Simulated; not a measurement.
TiAu: the effect of functional

TiAu:

```
Au Ti
1.0
     2.94611    0.00000    0.00000
    -1.47306    2.55141    0.00000
     0.00000    0.00000    4.49247
Au Ti
1 1
Direct
  0.33333 0.66667 0.50000
  0.00000 0.00000 0.00000
```

Measurements of this composition are mostly on another form, of space group No. 51.

The cell isn't the ideal one: volume scaled by 0.96.

Alike in all runs:

* Program: an electronic-structure code
* Task: single point
* Potentials or basis: built-in PAW
* k mesh: 10 × 10 × 6
* Occupations: fermi-dirac, width 0.05 eV
* Spin: no spin polarisation

| functional | cutoff | pressure (GPa) |
| --- | --- | --- |
| LDA | 420 eV (not typed: the program's choice for these potentials) | ? |
| PBEsol | 420 eV (not typed: the program's choice for these potentials) | -2.1 |
| r2SCAN | 500 eV (not typed: the program's choice for these potentials) | 2.0 |

Question: What does the run with functional LDA give?

Answer: Pressure -6.5 GPa.

Caveats: the PAW data sets come from PBE, with cores solved anew for the run's functional, which leaves a small shift of forces and pressure.

Runs at the PBE level aren't shown here.

Wall times with 2 atoms in the input: LDA single point, 4.1 s; PBEsol single point, 4.3 s; r2SCAN single point, 7 s. They ran on 2 threads of Intel Xeon at 2.5 GHz (Skylake/Cascade Lake). The times give a sense of scale, and aren't a controlled comparison. The hosts were shared with other jobs. The program was a development build.
